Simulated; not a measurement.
# Cu2O (Cuprite) (Pn-3m): single point with PBE

Aim: the single point of Cu2O (Cuprite) with PBE.

Program: an electronic-structure code. These are calculated values, not measurements. Logs are shortened: lines on timing, memory, paths and dates and some standing lists are left out, and cuts for length are marked.

**The experiment to reproduce.**

“Importance of surface oxygen vacancies for ultrafast hot carrier relaxation and transport in Cu2O”, 2021, arxiv:2103.03167 quotes, for a bulk crystal of Cu2O: band gap 2.17 eV (direct).

The runs below are set against these values where they give the same quantity.

## 1. The crystal as given

It takes space group Pn-3m (No. 224, cubic). The conventional cell has a = 4.260 Å, b = 4.260 Å, c = 4.260 Å, α = 90.00°, β = 90.00°, γ = 90.00°. Cu (site symmetry -3m) is surrounded by 2 O at 1.84 Å. O (site symmetry -43m) is surrounded by 4 Cu at 1.84 Å.

## 2. Single point, PBE

The input, input.yaml:

```yaml
crystal:
  lattice:
    - [4.26, 0.0, 0.0]
    - [0.0, 4.26, 0.0]
    - [0.0, 0.0, 4.26]
  atoms:
    - { symbol: Cu, position: [0.75, 0.25, 0.75] }
    - { symbol: Cu, position: [0.75, 0.75, 0.25] }
    - { symbol: Cu, position: [0.25, 0.75, 0.75] }
    - { symbol: Cu, position: [0.25, 0.25, 0.25] }
    - { symbol: O, position: [0.5, 0.5, 0.5] }
    - { symbol: O, position: [0.0, 0.0, 0.0] }
kpoints:
  mp_grid: { grid: [4, 4, 4] }
scf:
  occupations: { method: fermi_dirac, width: 0.03 }
hamiltonian:
  xc: pbe
  pseudopotentials: { kind: all_electron, lapw: { basis_error: 0.002 } }
output:
  forces: true
  stress: true
  eigenvalues: true
```

Potentials or basis: all-electron LAPW, scalar-relativistic.

Run with:

```sh
$ dft run input.yaml --threads 4 --pin off --max-ram 12288MiB --backend cpu --events-out ev --progress --plain --runs-dir out
```

Log:

```text
Warning: RAYON_NUM_THREADS=4 ignored (pool sized by the plan → 4); use --threads N
LAPW: plane waves up to 10.965 Å⁻¹, error target 2.0e-3 eV per atom; small_component_spin mean_spin; O in spheres of 0.822 Å, 8 of its electrons in bands, Dirac shells []; Cu in spheres of 1.022 Å, 19 of its electrons in bands, Dirac shells [] (how accurate: hamiltonian.pseudopotentials.lapw.basis_error, Limitations)
Engine: dft, x86_64-unknown-linux-gnu
Pseudopotentials: kind: all_electron
Pseudopotential: Cu, LAPW, valence charge 19, lapw/all_electron/scalar/gaussian/Cu, Koelling and Harmon's equation, gaussian nucleus
Pseudopotential: O, LAPW, valence charge 8, lapw/all_electron/scalar/gaussian/O, Koelling and Harmon's equation, gaussian nucleus
Functional definition: PBE
  parameter kappa = 0.804
  parameter beta = 0.06672455060314922
  exchange = pbe_x(kappa = kappa, mu = beta*pi^2/3)
  correlation = pbe_c(beta = beta)
Crystal: 6 atoms, lattice volume = 77.309 Å³
Basis set: ecut = 458.06219520584096 eV, 1743 PW (Γ), exchange–correlation at level 2
Bands: 56, of which v1, the nominal top of the filled ones, is band 46 counted from 1 (45 counted from 0)
Symmetry: 48 space group operations
Space group: Pn-3m (ITA 224), of the structure as read, at distance tolerance 4.3e-5 Å
k-points: 10 of 64
Non-local potential: Cu, projectors of the file, none
Non-local potential: O, projectors of the file, none
Initial density: superposition of atomic densities (chi_scale 0.1, normalization cell, long waves kept (reshape's long-wave potential 0.00 eV rms))
Initial wavefunctions: plane waves of lowest kinetic energy (no species holds an atomic orbital)
Functional: x = pbe(κ = 0.804, μ = 0.2195149727645171), c = pbe(β = 0.06672455060314922)
iter 1 solved again at ethr=1.31e-2 eV; its pass at ethr=1.00e-1 eV (dr2=1.20e1 eV) is discarded
SCF iter   1: F=—  HF=-184237.392863 eV  |F-HF|=—  |Δ(HF+E_count)|=         —  Δρ=1.24e-1  dr2=1.21e1  ethr=1.31e-2  ⟨swp⟩=2.0  Hψ=3494  notcnv=0
preconditioner: auto → Resta (q_TF=auto, 2.809 Å⁻¹)  ε∞=10.6  [insulator: Δε(μ)=0.119 eV  Ē_g=10.214 eV  σ=0.030 eV  W_gap=0.75  n_scr=26 (ndim 8)  ℏωp=31.6 eV  f_vac=0.006  D(μ)=0.55/eV (n_scr^D=0)  ε∞_Penn≈10.6]
SCF iter   2: F=—  HF=-184238.800119 eV  |F-HF|=—  |Δ(HF+E_count)|=    1.41e0  Δρ=6.31e-2  dr2=2.39e0  ethr=1.31e-2  ⟨swp⟩=3.0  Hψ=1838  notcnv=0
SCF iter   3: F=—  HF=-184231.475509 eV  |F-HF|=—  |Δ(HF+E_count)|=    7.32e0  Δρ=2.07e-2  dr2=4.80e-1  ethr=2.59e-3  ⟨swp⟩=3.0  Hψ=1907  notcnv=0
SCF iter   4: F=—  HF=-184231.365570 eV  |F-HF|=—  |Δ(HF+E_count)|=         —  Δρ=1.38e-2  dr2=2.10e-1  ethr=5.21e-4  ⟨swp⟩=2.0  Hψ=1700  notcnv=0
the basis was enlarged: its passes take 623.7 KiB over the memory plan, 4 of 4 planned eigensolver slots
iter 5 solved again at ethr=1.56e-5 eV; its pass at ethr=2.28e-4 eV (dr2=1.43e-2 eV) is discarded
SCF iter   5: F=—  HF=-184231.330326 eV  |F-HF|=—  |Δ(HF+E_count)|=   3.52e-2  Δρ=5.21e-3  dr2=1.43e-2  ethr=1.56e-5  ⟨swp⟩=2.0  Hψ=2845  notcnv=0
SCF iter   6: F=—  HF=-184231.318636 eV  |F-HF|=—  |Δ(HF+E_count)|=   1.17e-2  Δρ=1.33e-3  dr2=7.83e-4  ethr=1.56e-5  ⟨swp⟩=2.0  Hψ=1611  notcnv=0
SCF iter   7: F=—  HF=-184231.318198 eV  |F-HF|=—  |Δ(HF+E_count)|=   4.38e-4  Δρ=3.08e-4  dr2=1.07e-4  ethr=8.51e-7  ⟨swp⟩=2.8  Hψ=1618  notcnv=0
SCF iter   8: F=—  HF=-184231.318204 eV  |F-HF|=—  |Δ(HF+E_count)|=   6.30e-6  Δρ=1.12e-4  dr2=8.13e-6  ethr=1.17e-7  ⟨swp⟩=3.0  Hψ=1658  notcnv=0
SCF iter   9: F=—  HF=-184231.318209 eV  |F-HF|=—  |Δ(HF+E_count)|=   4.37e-6  Δρ=5.48e-5  dr2=2.34e-6  ethr=8.84e-9  ⟨swp⟩=2.1  Hψ=1602  notcnv=0
SCF iter  10: F=—  HF=-184231.318208 eV  |F-HF|=—  |Δ(HF+E_count)|=   4.92e-7  Δρ=1.37e-5  dr2=1.48e-7  ethr=2.55e-9  ⟨swp⟩=2.0  Hψ=1601  notcnv=0
SCF iter  11: F=-184231.318208 eV  HF=-184231.318208 eV  |F-HF|=4.66e-10  |Δ(HF+E_count)|=   5.37e-8  Δρ=1.44e-6  dr2=1.53e-9  ethr=1.61e-10  ⟨swp⟩=2.0  Hψ=1601  notcnv=0
SCF 1 converged in 11 iterations: F = -184231.318208 eV  dr2 = 1.53e-9
SCF converged after 11 iterations
Free energy (F): -184231.318208 eV
Harris-Foulkes:  -184231.318208 eV  (|F-HF|=4.66e-10)
Internal energy: -184231.318204 eV  (E = F + TS)
E sigma→0 (E₀):  -184231.318206 eV
Entropy (-TS):   -0.000004 eV (-0.001 meV/atom)
Fermi energy:    11.219660 eV
--- Per-component energies (eV) ---
  E_band       = -3822.222597
  E_kinetic    = 187325.133300
  E_xc         = -7826.225381
  E_electrostatic = -363730.226122  (all electrons and nuclei)
  E_smearing   = -0.000004  (= −TS)
  E_closure    = 0.000000  (closes the sum)
  E_atoms      = -184203.936833  (free atoms, spherical and without spin; not in F)
  Σ components = -184231.318208   (vs F -184231.318208, Δ=0.00e0)
  Basis errors (estimates in eV, not in F): energy 9.5e-4 per atom: plane waves 8.6e-4 (5.1e-4 summed), levels above the bands 8.1e-164, relativity 1.5e-7, radial functions 9.8e-5, core shells 3.0e-8; eigenvalues (radial functions only) 7.3e-6; not estimated: angular momenta, meshes, grids; target (lapw.basis_error) 2.0e-3; muffin-tin radii O 0.822 Å, Cu 1.022 Å
--- Forces (eV/Å), atoms counted from 1 ---
  atom   1  Cu    -0.00000000    -0.00000000     0.00000000
  atom   2  Cu    -0.00000000     0.00000000    -0.00000000
  atom   3  Cu    -0.00000000     0.00000000    -0.00000000
  atom   4  Cu    -0.00000000     0.00000000     0.00000000
  atom   5  O     -0.00000000     0.00000000     0.00000000
  atom   6  O     -0.00000000     0.00000000     0.00000000
  max |Σ_I F_I| component: 4.34e-19 eV/Å
--- Stress (GPa, compression-positive) ---
        3.343983       0.000000      -0.000000
        0.000000       3.343983       0.000000
       -0.000000       0.000000       3.343983
  P = ⅓ Tr σ = 3.3440 GPa (33.440 kbar)
--- Band table (eV; the first three rows and the last of 10) ---
  k-point 0: bands = ["-496.3692", "-496.3692", "-101.1386", "-101.1371", "-101.1371", "-101.1371", "-58.6818", "-58.6678", "-58.6678", "-58.6678", "-58.4685", "-58.4685", "-58.4609", "-58.4609", "-58.4609", "-58.4575", "-58.4575", "-58.4575", "-9.2792", "-8.5282", "3.6356", "3.6356", "3.6356", "6.0268", "6.0753", "6.0753", "6.0753", "7.8996", "7.8996", "8.0314", "8.0314", "8.0314", "8.9140", "8.9140", "9.0283", "9.0283", "9.0283", "9.1754", "9.1754", "9.1754", "9.3634", "9.3634", "9.3634", "10.9336", "10.9336", "10.9336", "11.4720", "12.1328", "12.1328", "18.8407", "18.8407", "18.8407", "20.2057", "20.2057", "20.2057", "21.4334"]
  k-point 1: bands = ["-496.3692", "-496.3692", "-101.1384", "-101.1373", "-101.1371", "-101.1371", "-58.6797", "-58.6698", "-58.6677", "-58.6677", "-58.4674", "-58.4669", "-58.4620", "-58.4605", "-58.4605", "-58.4591", "-58.4578", "-58.4578", "-9.1681", "-8.6364", "3.7938", "3.8601", "3.8601", "5.1561", "5.5677", "5.5677", "6.7063", "8.0108", "8.0133", "8.1978", "8.3851", "8.3851", "8.8880", "8.8945", "8.9109", "8.9571", "9.0597", "9.0597", "9.1794", "9.2797", "9.2797", "9.3794", "9.3794", "9.5616", "10.7844", "10.7844", "11.9945", "13.0516", "13.5085", "17.8923", "18.2706", "18.5773", "18.5773", "19.2049", "19.2049", "22.9861"]
  k-point 2: bands = ["-496.3692", "-496.3692", "-101.1379", "-101.1379", "-101.1371", "-101.1371", "-58.6748", "-58.6748", "-58.6677", "-58.6677", "-58.4647", "-58.4647", "-58.4630", "-58.4630", "-58.4600", "-58.4600", "-58.4583", "-58.4583", "-8.9008", "-8.9008", "4.2507", "4.2507", "4.3034", "4.3034", "4.9737", "4.9737", "7.5014", "7.5014", "8.3572", "8.3572", "8.5522", "8.5522", "8.7471", "8.7471", "8.8974", "8.8974", "8.8988", "8.8988", "9.0627", "9.0627", "9.2487", "9.2487", "9.7324", "9.7324", "10.5402", "10.5402", "13.1835", "13.1835", "15.1335", "15.1335", "18.3133", "18.3133", "18.5812", "18.5812", "20.1900", "20.1900"]
  k-point 9: bands = ["-496.3692", "-496.3692", "-101.1376", "-101.1374", "-101.1374", "-101.1374", "-58.6823", "-58.6677", "-58.6677", "-58.6677", "-58.4677", "-58.4677", "-58.4677", "-58.4579", "-58.4579", "-58.4577", "-58.4577", "-58.4577", "-9.1005", "-8.6060", "3.7324", "3.7324", "3.7324", "5.1929", "5.1929", "5.1929", "7.6892", "7.6892", "7.6892", "8.4072", "8.4072", "8.6317", "8.6317", "8.6317", "8.9850", "8.9850", "8.9850", "9.1865", "9.1865", "9.1865", "9.3091", "9.3091", "9.9558", "10.3603", "10.3603", "10.3603", "13.3452", "13.3452", "13.3452", "15.7997", "15.7997", "15.7997", "17.9829", "18.5996", "24.8083", "24.8083"]
```

It took 16 s on 4 threads of Intel Xeon at 2.50GHz (Skylake/Cascade Lake), shared host; peak memory 0.54 GiB.

Results:

* Free energy: -184231.3182 eV
* Pressure: 3.3 GPa
* Band gap on the k mesh: 0.54 eV, direct

Levels at points of the mesh, in eV from the valence-band top:
```tsv
k point	band 44	band 45	band 46	band 47	band 48	band 49
(0.00, 0.00, 0.00)	0.00	0.00	0.00	0.54	1.20	1.20
(0.00, 0.00, -0.50)	-1.20	-0.39	-0.39	2.25	2.25	4.20
(0.00, -0.50, -0.50)	-1.22	-0.66	-0.66	1.89	1.89	3.83
(-0.50, -0.50, -0.50)	-0.57	-0.57	-0.57	2.41	2.41	2.41
```

## 3. Against experiment

Step 2. Measured gap of Cu2O: 2.17 eV (direct; quoted in “Importance of surface oxygen vacancies for ultrafast hot carrier relaxation and transport in Cu2O”, 2021, arxiv:2103.03167). This calculation gives 0.54 eV (-1.63 eV). So large a miss can be the level of theory's own, or it may mean another phase, state or a wrong row. The value is that of PBE, without temperature or zero-point motion. Semilocal functionals fall short of measured gaps as a rule.
